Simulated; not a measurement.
# GeS2: clamped-ion strain scan

Method: DFT PBEsol, scalar-relativistic, plane waves, PAW. Cutoff 420 eV, Γ-centred 8×8×4 k-points, Gaussian smearing of 0.05 eV. No spin polarisation. Energies are free energies at this smearing, counted from the undisturbed cell; pressure is positive in compression.

The undisturbed cell (relaxed at this level; this form isn't the usual structure):

```
CELL_PARAMETERS angstrom
3.47058 0.00000 0.00000
0.00000 3.47058 0.00000
0.00000 0.00000 11.07014
ATOMIC_POSITIONS crystal
Ge 0.00000 0.00000 0.50000
Ge 0.50000 0.50000 0.00000
S 0.00000 0.50000 0.87170
S 0.00000 0.50000 0.37170
S 0.50000 0.00000 0.62830
S 0.50000 0.00000 0.12830
```

The cell holds layers and no dispersion correction was added, so their binding is poorly described.

The cell is strained by ε times the Voigt pattern (1, 1, 0, 0, 0, 0) (xx, yy, zz, yz, xz, xy; engineering shear) with fractional coordinates fixed.

```tsv
ε	ΔE (meV/atom)
-0.0600	96.1
-0.0450	51.9
-0.0300	22.1
-0.0150	5.3
0.0000	0.0
0.0150	4.9
0.0300	18.9
0.0450	41.0
0.0525	54.7
0.0600	70.1
```

Predict the gap on the mesh (eV) at each point.

| ε | gap on the mesh (eV) |
| --- | --- |
| -0.0600 | 1.50 |
| -0.0450 | 1.47 |
| -0.0300 | 1.31 |
| -0.0150 | 1.16 |
| 0.0000 | 1.01 |
| 0.0150 | 0.87 |
| 0.0300 | 0.73 |
| 0.0450 | 0.60 |
| 0.0525 | 0.54 |
| 0.0600 | 0.48 |

Cost: 10 runs of about 1.7 core-minutes in all, on Arm Neoverse V2 (shared hosts).